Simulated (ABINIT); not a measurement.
Write the native input for ABINIT 10.8.3 (patched build) that does the following.

```
Task                : single point
Functional          : r2SCAN
Potentials or basis : JTH PAW PBE v2.0
Cutoff              : 490 eV
k mesh              : 10 × 10 × 10
Occupations         : fermi-dirac, width 0.05 eV
Spin                : no spin polarisation
Fine-grid cutoff    : 979.61 eV
```

Si:

```xyz
2
Lattice="0.0000 2.7219 2.7219 2.7219 0.0000 2.7219 2.7219 2.7219 0.0000" Properties=species:S:1:pos:R:3 pbc="T T T"
Si    2.7219    2.7219    2.7219
Si    4.0828    4.0828    4.0828
```

One way to write it, as run:

run.abi

```
# Pseudopotentials
pp_dirpath "./"
pseudos "Si.GGA_PBE-JTH.xml"

# Structure
acell 7.2740828278 7.2740828278 7.2740828278
rprim
     0.0000000000     0.7071067812     0.7071067812
     0.7071067812     0.0000000000     0.7071067812
     0.7071067812     0.7071067812     0.0000000000
ntypat 1
znucl 14
natom 2
typat 1 1
xcart
     5.1435532945     5.1435532945     5.1435532945
     7.7153299417     7.7153299417     7.7153299417

# Plane-wave basis
ecut 18.0
pawecutdg 36.0

# k points
kptopt 1
ngkpt 10 10 10
nshiftk 1
shiftk 0.0 0.0 0.0

# Exchange and correlation
ixc -497498
usekden 1
pawxcdev 0

# Bands and occupations
nband 8
occopt 3
tsmear 0.05 eV

# SCF cycle
nstep 100
tolvrs 1.0e-8

# Output
iomode 3
prtwf 0
prtden 0
prteig 0
prtebands 0
enunit 1
```

Potentials or basis: JTH PAW PBE v2.0.

The run is started by

```console
$ abinit run.abi > log 2>&1
```

Results of the run:

| Quantity | Value |
| --- | --- |
| Pressure | -0.2 GPa |
| Band gap on the k mesh | 0.79 eV, indirect (least direct gap 2.75 eV) |
| Valence electrons inside the program's atomic spheres | Si 1.52 (radii [1.0104] Å) |

Caveat: the PAW data sets were made with another functional, which shifts forces and pressure a little.

Run time: 3.3 min on 1 thread of Arm Neoverse V2, on a shared host, peak memory 0.12 GiB.
